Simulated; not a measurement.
**SrLi2SiO4 — quadrupolar parameters**

The cell is a computed structure from the Materials Project (it need not be an observed phase).

```
Li Sr Si O
1.0
     5.08121    0.00000    0.00000
    -2.54061    4.40046    0.00000
     0.00000    0.00000   12.58122
Li Sr Si O
6 3 3 12
Direct
  0.66409 0.59203 0.74539
  0.92795 0.33591 0.41205
  0.40797 0.07205 0.07872
  0.33591 0.92795 0.58795
  0.59203 0.66409 0.25461
  0.07205 0.40797 0.92128
  0.41933 0.00000 0.83333
  0.58067 0.58067 0.50000
  0.00000 0.41933 0.16667
  0.27731 0.00000 0.33333
  0.72269 0.72269 0.00000
  0.00000 0.27731 0.66667
  0.55061 0.51481 0.10638
  0.96420 0.44939 0.77305
  0.48519 0.03580 0.43972
  0.44939 0.96420 0.22695
  0.51481 0.55061 0.89362
  0.03580 0.48519 0.56028
  0.06662 0.76097 0.99602
  0.69435 0.93338 0.66269
  0.23903 0.30565 0.32935
  0.93338 0.69435 0.33731
  0.76097 0.06662 0.00398
  0.30565 0.23903 0.67065
```

Atoms are numbered from 1 in the order listed; like atoms form one site, named after its first atom.

The numbers come from a DFT calculation (PBEsol, plane waves and PAW, scalar-relativistic, 420 eV cutoff, Γ-centred 6×6×2 k-points, Fermi–Dirac smearing 0.02 eV).

V_zz is the principal component of the electric field gradient with the largest magnitude, η = (V_xx − V_yy)/V_zz and C_Q = eQV_zz/h. Directions are in the Cartesian axes of the cell vectors above, for the atom listed; none is given where the gradient is under 0.02 or η is above 0.95.

```json
{"site": "Li", "first atom": "1", "first shell": "4 O at 1.96–2.04 Å; also 2 O at 3.21–3.27 Å", "V_zz (10²¹ V/m²)": "-0.14", "η": "0.44", "direction of V_zz (x, y, z)": "0.60 -0.40 0.69"}
{"site": "Sr", "first atom": "7", "first shell": "8 O at 2.59–2.70 Å", "V_zz (10²¹ V/m²)": "-5.32", "η": "0.80", "direction of V_zz (x, y, z)": "0.00 -0.63 0.78"}
{"site": "Si", "first atom": "10", "first shell": "4 O at 1.66 Å", "V_zz (10²¹ V/m²)": "0.82", "η": "0.59", "direction of V_zz (x, y, z)": "0.00 0.74 -0.67"}
{"site": "O13", "first atom": "13", "first shell": "1 Si at 1.66 Å, 2 Li at 1.98–2.02 Å; also 2 Sr at 2.67–2.70 Å, 2 Li at 3.21–3.27 Å", "V_zz (10²¹ V/m²)": "3.92", "η": "0.21", "direction of V_zz (x, y, z)": "-0.22 -0.59 0.78"}
{"site": "O19", "first atom": "19", "first shell": "1 Si at 1.66 Å, 2 Li at 1.96–2.04 Å; also 2 Sr at 2.59–2.67 Å", "V_zz (10²¹ V/m²)": "4.08", "η": "0.19", "direction of V_zz (x, y, z)": "1.00 0.08 0.03"}
```

At O13 and O19 V_zz points along its shortest bond, to Si (within 4°) in each case.

Without spin–orbit coupling (the program notes it for Sr) the gradients can shift by some per cent, and by up to a factor of two, as the program warns.

Run time: the run behind this (24 atoms in its input) took 55 s of wall time on one thread of Arm Neoverse V2. Launch command: `dft run input.yaml --threads 1 --pin off --max-ram 2560MiB --backend cpu --events-out ev --progress --plain --runs-dir out`. The host was shared with other jobs. The program was a development build.
